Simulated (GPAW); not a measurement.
The system is MgCdS2.

```
Cd S Mg
1.0
     3.80768    0.00000    0.00000
     0.00000    3.80768    0.00000
     0.00000    0.00000    5.38570
Cd S Mg
1 2 1
Direct
  0.00000 0.00000 0.00000
  0.50000 0.50000 0.00000
  0.00000 0.00000 0.50000
  0.50000 0.50000 0.50000
```

The cell comes from a database or a generator and needn't be the stable form of this composition.

* Program: GPAW 26.7.0
* Task: relaxation of cell and atoms
* Functional: PBEsol
* Potentials or basis: PAW data sets generated in the run's folder for this functional
* Cutoff: 800 eV
* Basis: pw
* k mesh: 5 × 5 × 4
* Occupations: fermi-dirac, width 0.05 eV
* Spin: no spin polarisation

At the start: pressure -3.2 GPa; volume 19.52 Å³/atom.

Where does the relaxation end?

Over 4 steps the energy falls by 8.6 meV/atom and the volume is 18.69 Å³/atom (-4.2 %); space group P4/mmm (No. 123, to 0.05 Å).

Step by step:
```tsv
step	energy change (eV)	largest force (eV/Å)	pressure (GPa)	volume (Å³)
1	0.0000	0.0000	-3.24	78.08
2	-0.0063	0.0000	-2.95	77.75
3	-0.0341	0.0000	0.18	74.61
4	-0.0343	0.0000	-0.01	74.78
```

Final structure:
```
Cd S Mg
1.0
     3.75386    0.00000    0.00000
     0.00000    3.75386    0.00000
     0.00000    0.00000    5.30655
Cd S Mg
1 2 1
Cartesian
  0.0000 0.0000 0.0000
  1.8769 1.8769 0.0000
  0.0000 0.0000 2.6533
  1.8769 1.8769 2.6533
```

Caveat: the real-space grid changes only in steps as the cell moves.

The PBEsol cell relaxation behind this (4 atoms in its input) took 2.4 min of wall time on one thread of Intel Xeon Platinum 8259CL (Skylake/Cascade Lake). The host was shared, so the time is rough.
